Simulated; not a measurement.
**EuGe2 (P-3m1): zero-pressure volume and bulk modulus with LDA**

The task here is to estimate one member of a computed series from the others.

Program: an electronic-structure code. Level of theory: DFT LDA with U = 6 eV on Eu 4f, scalar-relativistic, plane waves, PAW. These are calculated values, not measurements.

3 further runs of the same task are left out: 1 that didn't finish, 2 set aside as unsound or not needed.

### The starting structure

The structure is trigonal, space group P-3m1 (No. 164). Conventional cell: a = 4.125 Å, b = 4.125 Å, c = 4.790 Å, α = 90.00°, β = 90.00°, γ = 120.00°. Eu (site symmetry -3m) has 6 Ge at 3.07 Å as nearest neighbours. Around Ge (site symmetry 3m) lie 3 Ge at 2.56 Å.

As a file:

```
Eu Ge
1.0
     4.12486    0.00000    0.00000
    -2.06243    3.57223    0.00000
     0.00000    0.00000    4.78991
Eu Ge
1 2
Direct
  0.00000 0.00000 0.00000
  0.66667 0.33333 0.59693
  0.33333 0.66667 0.40307
```

An earlier run on this cell at PBE+U (U_eff = 6 eV on Eu 4f) gave 3.09 GPa at 23.526 Å³/atom (6×6×6 mesh), a metal on this mesh, moments in the atoms' spheres Eu 6.88 μB. The cell is compressed at this level.

Set-up of the first run:

input.yaml reads:

```yaml
crystal:
  lattice:
    - [4.1248579836, -1.0e-10, 0.0]
    - [-2.0624289917, 3.5722318009, 0.0]
    - [0.0, 0.0, 4.7899114315]
  atoms:
    - { symbol: Eu, position: [0.0, 0.0, 0.0], spin: 7.57 }
    - { symbol: Ge, position: [0.6666666667, 0.3333333333, 0.5969315421] }
    - { symbol: Ge, position: [0.3333333333, 0.6666666667, 0.4030684579] }
basis:
  ecutwfc: 420
  ecutrho_ratio: 4
kpoints:
  mp_grid: { grid: [6, 6, 6] }
hamiltonian:
  xc: lda
  hubbard: { sites: [{ species: Eu, l: f, u_eff: 6.0 }] }
scf:
  occupations: { method: gaussian, width: 0.05 }
  lower_state_search: "off"
output:
  forces: true
  stress: true
  eigenvalues: true
  populations: true
magnetization:
  spin_polarized: true
relax:
  f_tol: 0.02
  max_steps: 40
  cell: { stress_tol: 0.2, fix: [volume] }
checkpoint:
  read: start.run
  write: ck
  compress: false
  write_wavefunctions: false
  write_every: 100000
```

start.run holds the state of a PBE+U run on this cell.

The run is started by

```
dft run input.yaml --threads 4 --pin off --max-ram 6144MiB --backend cpu --events-out ev --progress --plain --runs-dir out
```

Steps of the session up to this table: At the given cell; Stepping to 23.194 Å³/atom; Stepping to 22.615 Å³/atom; Volume × 0.98 of the new zero; Volume × 1.02 of the new zero; Volume × 0.96 of the new zero; Volume × 1.04 of the new zero.

One table of the session follows, with a row left open; its other results are not shown here.

It belongs to the step «Energy and pressure against volume». 

| volume (Å³/atom) | energy (meV/atom) | pressure (GPa) |
| --- | --- | --- |
| 21.711 | 6.16 | 2.30 |
| 22.163 | 1.48 | 1.12 |
| 22.615 | 0.00 | -0.06 |
| 23.068 | ? | ? |
| 23.520 | 6.25 | -2.08 |

**Question.** Estimate the row for volume (Å³/atom) = 23.068.

Worked estimate for «energy (meV/atom)». A straight line through the neighbours (22.615, 0.00) and (23.520, 6.25) gives 0.00 + (6.25 − 0.00) × (23.068 − 22.615) / (23.520 − 22.615) = 3.13; a parabola fitted to 3 rows on both sides gives 1.59.

As computed: energy (meV/atom): 1.70; pressure (GPa): -1.12. In «energy (meV/atom)» the line misses by +1.43 and the parabola by -0.11.

Caveats from the session: Warnings in the runs' records: filled band counts differ across k points.

Wall-clock times with 3 atoms in the input, where recorded: LDA+U fixed-volume relaxation (7 runs), 8.2 to 16 s each; PBE+U fixed-volume relaxation, 44 s. They ran on 4 threads of Arm Neoverse V1. This isn't a like-for-like benchmark. The hosts were shared with other jobs. The program was a development build.
